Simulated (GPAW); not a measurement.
Crystal: Cr.

```xyz
2
Lattice="2.7140 0.0000 0.0000 -1.3570 2.3504 0.0000 0.0000 0.0000 4.4100" Properties=species:S:1:pos:R:3 pbc="T T T"
Cr    1.3570    0.7835    3.3075
Cr    0.0000    1.5669    1.1025
```

This isn't the form of Cr at room conditions, which is bcc.

Base run:

| Item | Value |
| --- | --- |
| Program | GPAW 26.7.0 |
| Functional | PBEsol |
| Potentials or basis | PAW data sets generated in the run's folder for this functional |
| Cutoff | 600 eV |
| Basis | pw |
| k mesh | 10 × 10 × 5 |
| Occupations | fermi-dirac, width 0.05 eV |
| Spin | collinear spin, ferromagnetic start |
| Starting moments | [3.0, 3.0] μB |
| Hubbard terms | Cr d U = 1 eV |

Its results: pressure -19.2 GPa; net moment 4.02 μB per cell; site moments Cr +1.82 μB.

**Question.** The run is repeated on the same cell with these changes: hubbard terms from Cr d U = 1 eV to Cr d U = 8 eV. What comes out?

**Answer.** Pressure 53.3 GPa; net moment 9.58 μB per cell; site moments Cr +4.15 μB.

Caveats: the U is typed as a test and isn't derived for this compound; the pressure on the cell as given is tens of GPa (some runs).

Not every run made on this cell is shown here.

Of two timed runs behind this (PBEsol+U band structure; inputs of 2 atoms), the shorter needed 50 s of wall time and the longer 53 s, on one thread of AMD EPYC 7R43 (Zen 3). The hosts were shared with other jobs.
